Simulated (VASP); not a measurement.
AlAs, 2 atoms in the cell. The structure is cubic, space group F-43m (No. 216). Conventional cell: a = 5.661 Å, b = 5.661 Å, c = 5.661 Å, α = 90.00°, β = 90.00°, γ = 90.00°. Around As (site symmetry -43m) lie 4 Al at 2.45 Å. Al (site symmetry -43m) is surrounded by 4 As at 2.45 Å. 

* Program: VASP 6.6.1
* Task: core levels
* Functional: LDA
* Potentials or basis: VASP PAW LDA potentials, release 64 (As, Al)
* Cutoff: 520 eV
* k mesh: 8 × 8 × 8
* Occupations: gaussian, width 0.02 eV
* Spin: no spin polarisation
* Further INCAR settings: ALGO = Fast; EDIFF = 1e-07

Potentials or basis: VASP PAW LDA potentials, release 64 (As, Al).

Command:

```sh
$ cat potpaw_LDA.64/As/POTCAR potpaw_LDA.64/Al/POTCAR > POTCAR
$ mpirun -np 1 vasp_std > vasp.out
```

Hardware: 1 thread of Intel(R) Xeon(R) 6975P-C (Granite Rapids) (shared host).

Task: Estimate the wall time of this run.

Result: Run time: 5.5 s on 1 thread of Intel(R) Xeon(R) 6975P-C (Granite Rapids), with other jobs on the host, peak memory 0.14 GiB. Counts: scf iterations 14, k points 29.
